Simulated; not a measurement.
Crystal: EuO2.

```
CELL_PARAMETERS angstrom
-1.93055 1.93055 2.73861
1.93055 -1.93055 2.73861
1.93055 1.93055 -2.73861
ATOMIC_POSITIONS crystal
Eu 0.50000 0.50000 0.00000
O 0.25000 0.75000 0.50000
O 0.75000 0.25000 0.50000
```

The cell comes from a database or a generator and needn't be the stable form of this composition.

Base run:

* Program: an electronic-structure code
* Functional: r2SCAN
* Potentials or basis: built-in PAW
* Cutoff: 500 eV (not typed: the program's choice for these potentials)
* k mesh: 10 × 10 × 10
* Occupations: fermi-dirac, width 0.05 eV
* Spin: collinear spin, ferromagnetic start
* Starting moments: [7.0, 0.0, 0.0] μB
* Hubbard terms: Eu f U = 6 eV

Its results: band gap on the k mesh none (metal or under the smearing width); pressure 3.2 GPa; net moment 5.00 μB per cell; site moments Eu +5.90; O -0.55 μB.

Question: The run is repeated on the same cell with these changes: hubbard terms from Eu f U = 6 eV to none; hubbard projectors from ortho-atomic (the default) to none. What comes out?

Answer: Band gap on the k mesh none (metal or under the smearing width); pressure -2.9 GPa; net moment 5.00 μB per cell; site moments Eu +5.86; O -0.52 μB.

Caveats: the magnetic or orbital state may not be the lowest; spin-orbit coupling is left out, which moves the levels of the heavy elements; a cell with one magnetic atom can't hold antiferromagnetic order, which such compounds often take; the PAW data sets come from PBE, with cores solved anew for the run's functional, which leaves a small shift of forces and pressure; the density of states is complete only up to the lowest level of the last band computed; without U or exact exchange the f levels are misplaced, which can close gaps and shift moments and volumes (some runs).

Timing: of two timed runs behind this (inputs of 3 atoms), the shorter took 31 s of wall time and the longer 1.9 min, on 2 threads of Intel Xeon Platinum 8488C (Sapphire Rapids). Launch command: `dft run input.yaml --threads 2 --pin off --max-ram 5632MiB --backend cpu --events-out ev --progress --plain --runs-dir out`. The hosts were shared, and the program was a development build.
